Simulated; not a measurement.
Al₂O₃: random displacements

These are results of an electronic-structure code, DFT r2SCAN, scalar-relativistic, plane waves, PAW, not measurements. Settings: plane waves to 500 eV, k-mesh 6×6×6 (Γ-centred), Gaussian smearing 0.05 eV. No spin polarisation. Energies are free energies at this smearing, counted from the undisturbed cell; pressure is positive in compression.

The undisturbed cell (relaxed at this level; this form isn't the usual structure):

```xyz
10
Lattice="4.8344 -2.7555 0.0000 4.8344 2.7555 0.0000 0.0000 0.0000 4.9296" Properties=species:S:1:pos:R:3 pbc="T T T"
Al    8.0436   -0.8853    4.5931
Al    1.6252   -0.8853    4.5931
Al    8.0436    0.8853    2.1283
Al    1.6252    0.8853    2.1283
O     4.8344   -1.5480    2.4113
O     7.5310   -0.6604    2.8965
O     2.1378   -0.6604    2.8965
O     7.5310    0.6604    0.4317
O     2.1378    0.6604    0.4317
O     4.8344    1.5480    4.8761
```

The atoms are displaced (Å, in the unstrained cell):

| atom | ux | uy | uz |
| --- | --- | --- | --- |
| Al1 | 0.176 | -0.198 | 0.249 |
| Al2 | -0.136 | -0.418 | 0.135 |
| Al3 | 0.235 | -0.156 | -0.382 |
| Al4 | -0.115 | -0.019 | -0.058 |
| O5 | -0.457 | 0.424 | 0.157 |
| O6 | 0.419 | 0.330 | -0.171 |
| O7 | -0.007 | -0.189 | 0.132 |
| O8 | -0.170 | 0.203 | 0.020 |
| O9 | 0.237 | 0.244 | -0.291 |
| O10 | -0.183 | -0.220 | 0.209 |

The cell is not strained.

Question: What are the energy change, the stress and the forces?

Answer: ΔE = 2374.1 meV/atom; stress (xx, yy, zz, yz, xz, xy; compression positive) (96.90, 37.49, 13.94, -15.05, 24.22, 14.14) GPa; gap on the mesh 2.11 eV.
| atom | Fx (eV/Å) | Fy | Fz |
| --- | --- | --- | --- |
| Al1 | 1.31 | 26.79 | -14.56 |
| Al2 | -15.78 | 11.58 | -14.39 |
| Al3 | -1.14 | 5.65 | -1.82 |
| Al4 | 1.28 | 0.36 | 2.11 |
| O5 | 10.35 | 3.38 | 0.97 |
| O6 | -4.31 | -12.59 | 7.08 |
| O7 | -3.64 | 3.12 | -1.22 |
| O8 | 16.32 | -11.53 | 7.31 |
| O9 | -30.99 | -21.90 | 9.64 |
| O10 | 26.60 | -4.87 | 4.90 |

Cost: 1 run of about 1.8 core-minutes, on Arm Neoverse V1 (shared hosts).